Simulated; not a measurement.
Space group P6_3mc (No. 186). a = 4.048 Å, b = 4.048 Å, c = 6.646 Å, α = 90.00°, β = 90.00°, γ = 120.00°
```
atom site symmetry x y z
  Zn    2b       3m.  0.3333  0.6667  0.0053
  Se    2b       3m.  0.3333  0.6667  0.3797
```

Equation of state of this ZnSe structure (not necessarily the ground state), with shape and atoms relaxed at each volume where symmetry leaves them free. Method: DFT PBE, scalar-relativistic, plane waves, PAW.

Settings: cutoff 420 eV, Γ-centred mesh 9×9×4 on the computed 4-atom cell, Gaussian smearing of 0.02 eV; no spin polarisation.

```csv
V (Å³/atom),E − E(largest V) (meV/atom),P (GPa),gap on mesh (eV)
20.750,40.34,9.59,1.71
21.458,4.89,6.56,1.57
22.165,-18.25,3.99,1.44
22.873,-30.96,1.83,1.31
23.580,-34.86,-0.01,1.19
24.287,-31.28,-1.57,1.07
24.995,-21.38,-2.88,0.96
25.938,0.00,-4.33,0.83
```

Problem. Fit a third-order Birch–Murnaghan equation to E(V).

Solution. V0 = 23.58 Å³/atom, B0 = 56 GPa, B0' = 4.5.

This wurtzite form isn't the usual stable structure of the compound.

Cost: 8 runs of about 4.3 core-minutes in all, on Intel Xeon Platinum 8259CL (Skylake/Cascade Lake) (shared hosts).